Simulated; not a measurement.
AlN: a jump of B

Computed with DFT PBE, scalar-relativistic, plane waves, PAW. Settings: 420 eV cutoff, 2×2×2 k-mesh, shifted by half a step, Gaussian smearing of 0.02 eV, collinear spin.

In a supercell of 32 host sites, B trades places with a neighbouring Al vacancy, moving 3.22 Å between the relaxed ends. Climbing-image nudged elastic band at fixed cell with images 0 (start) to 4 (end), the path measured over all atoms, converged to 0.05 eV/Å; the order of the saddle wasn't checked, and the small cell leaves errors of about a tenth of an eV.

Start:

```
CELL_PARAMETERS angstrom
-4.40317 -4.40317 4.40317
4.40317 -4.40317 -4.40317
4.40317 4.40317 4.40317
ATOMIC_POSITIONS crystal
B 0.25462 0.00000 0.74634
Al 0.49691 0.75168 0.74788
Al 0.25128 0.75989 0.99737
Al 0.00139 0.75355 0.25944
Al 0.74977 0.00000 0.25584
Al 0.50004 0.00000 0.50572
Al 0.00833 0.25241 0.75406
Al 0.74653 0.49772 0.74672
Al 0.49517 0.49351 0.99538
Al 0.24880 0.50228 0.24900
Al 0.00166 0.50649 0.50187
Al 0.75592 0.74759 0.50165
Al 0.74523 0.24832 0.99621
Al 0.49139 0.24011 0.23748
Al 0.24784 0.24645 0.50589
N 0.24925 0.77810 0.74803
N 0.99917 0.72548 0.00389
N 0.49832 0.50183 0.75058
N 0.25175 0.50507 0.99996
N 0.99648 0.49817 0.24875
N 0.74643 0.74527 0.24831
N 0.50735 0.75315 0.50341
N 0.03832 0.00000 0.71628
N 0.75420 0.24685 0.75026
N 0.47115 0.22190 0.96993
N 0.27369 0.27452 0.27841
N 0.00116 0.25473 0.50305
N 0.74668 0.49493 0.49489
N 0.72137 0.00000 0.00353
N 0.49694 0.00000 0.25465
N 0.25287 0.00000 0.52524
```

Atom 1 jumps to (4.440, 4.440, 4.407) Å.

Task: Give the energy along the band and the structure at its top.

Result:
| image | path (Å) | E − E(0) (eV) | B x (Å) | B y (Å) | B z (Å) | force on B (eV/Å) |
| --- | --- | --- | --- | --- | --- | --- |
| 0 | 0.00 | 0.000 | 2.165 | 2.165 | 4.407 | 0.00 |
| 1 | 0.98 | 0.971 | 2.688 | 2.688 | 4.624 | 2.66 |
| 2 | 1.96 | 4.400 | 3.302 | 3.302 | 4.598 | 0.02 |
| 3 | 2.94 | 0.971 | 3.917 | 3.917 | 4.624 | 2.66 |
| 4 | 3.92 | 0.000 | 4.440 | 4.440 | 4.407 | 0.00 |

Barrier 4.40 eV. Image 2:
```
CELL_PARAMETERS angstrom
-4.40317 -4.40317 4.40317
4.40317 -4.40317 -4.40317
4.40317 4.40317 4.40317
ATOMIC_POSITIONS crystal
B 0.14717 0.00000 0.89717
Al 0.49062 0.74783 0.74599
Al 0.25880 0.75281 0.00881
Al 0.99599 0.74783 0.24062
Al 0.75555 0.00000 0.25677
Al 0.50677 0.00000 0.50555
Al 0.00328 0.25437 0.75328
Al 0.75142 0.50571 0.75004
Al 0.49433 0.49429 0.99571
Al 0.24571 0.49429 0.24433
Al 0.00004 0.50571 0.50142
Al 0.74891 0.74563 0.49891
Al 0.74279 0.25217 0.99816
Al 0.50600 0.24719 0.25600
Al 0.24816 0.25217 0.49279
N 0.24394 0.74679 0.75833
N 0.00833 0.74679 0.99394
N 0.49836 0.50000 0.74835
N 0.25117 0.49886 0.00117
N 0.99836 0.50000 0.24835
N 0.74990 0.74676 0.24863
N 0.49863 0.74676 0.49990
N 0.99416 0.00000 0.74416
N 0.75187 0.25324 0.75313
N 0.49715 0.25321 0.01154
N 0.26154 0.25321 0.24715
N 0.00314 0.25324 0.50187
N 0.75231 0.50114 0.50231
N 0.71193 0.00000 0.00042
N 0.50827 0.00000 0.25827
N 0.25042 0.00000 0.46193
```

Cost: 1 run of about 21 core-minutes, on Arm Neoverse V1 (shared hosts).